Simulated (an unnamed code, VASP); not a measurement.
Given: the input of a run of the unnamed code on MgTe.

Contents of input.yaml:

```yaml
crystal:
  lattice:
    - [0.0, 2.97239522, 2.97239522]
    - [2.97239522, 0.0, 2.97239522]
    - [2.97239522, 2.97239522, 0.0]
  atoms:
    - { symbol: Te, position: [0.5, 0.5, 0.5] }
    - { symbol: Mg, position: [0.0, 0.0, 0.0] }
kpoints:
  mp_grid: { grid: [5, 5, 5] }
scf:
  occupations: { method: fermi_dirac, width: 0.03 }
hamiltonian:
  xc: pbe
  pseudopotentials: { kind: all_electron, lapw: { basis_error: 0.002 } }
output:
  forces: true
  stress: true
  eigenvalues: true
```

Potentials or basis: all-electron LAPW, scalar-relativistic.

Command:

```bash
$ dft run input.yaml --threads 1 --pin off --max-ram 3072MiB --backend cpu --events-out ev --progress --plain --runs-dir out
```

Problem. Translate it to VASP 6.6.1. Potentials there: VASP PAW PBE potentials, release 64 (Te, Mg).

Solution. As run (the cutoff follows the program's own potentials):

Contents of INCAR:

```
SYSTEM = MgTe
PREC = Accurate
ENCUT = 520
EDIFF = 1E-6
ISMEAR = -1
SIGMA = 0.03
LREAL = .False.
LASPH = .True.
NELM = 100
ALGO = Fast
ISIF = 2
LWAVE = .False.
LCHARG = .True.
GGA = PE
LELF = .True.
LVHAR = .True.
NBANDS = 11
```

File KPOINTS:

```
Automatic mesh
0
Gamma
  5 5 5
  0 0 0
```

POSCAR

```
MgTe
1.0
    0.0000000000      2.9723952200      2.9723952200
    2.9723952200      0.0000000000      2.9723952200
    2.9723952200      2.9723952200      0.0000000000
Te Mg
1 1
Direct
    0.5000000000      0.5000000000      0.5000000000
    0.0000000000      0.0000000000      0.0000000000
```

Potentials or basis: VASP PAW PBE potentials, release 64 (Te, Mg).

The run is started by

```console
$ cat potpaw_PBE.64/Te/POTCAR potpaw_PBE.64/Mg/POTCAR > POTCAR
$ mpirun -np 1 vasp_std > vasp.out
```

Both were run:

|  | VASP | unnamed code | unnamed code less VASP |
| --- | --- | --- | --- |
| gap on the k mesh at the Fermi level (eV) | 0.79 | 0.81 | +0.019 |
| least direct gap on the mesh (eV) | 2.18 | 2.19 | +0.008 |
| pressure (GPa) | 0.8 | 0.9 | +0.06 |

The unnamed code ran all-electron here, so the differences hold the error of VASP's frozen core and of both bases.

Caveats: spin-orbit coupling is left out, which moves the levels of the heavy elements; an odd mesh through Γ misses points on the zone boundary, where band edges often lie. As with any semilocal functional, this PBE gap is likely too small.

How long it took:

- unnamed code: 2.2 s of wall time on 1 thread of an Intel Xeon Platinum 8259CL (Skylake/Cascade Lake), started by `dft run input.yaml --threads 1 --pin off --max-ram 3072MiB --backend cpu --events-out ev --progress --plain --runs-dir out`.

Each time is that of a single run on a shared host, so it is rough. A time includes anything else that the run computed. The unnamed code was a development build.
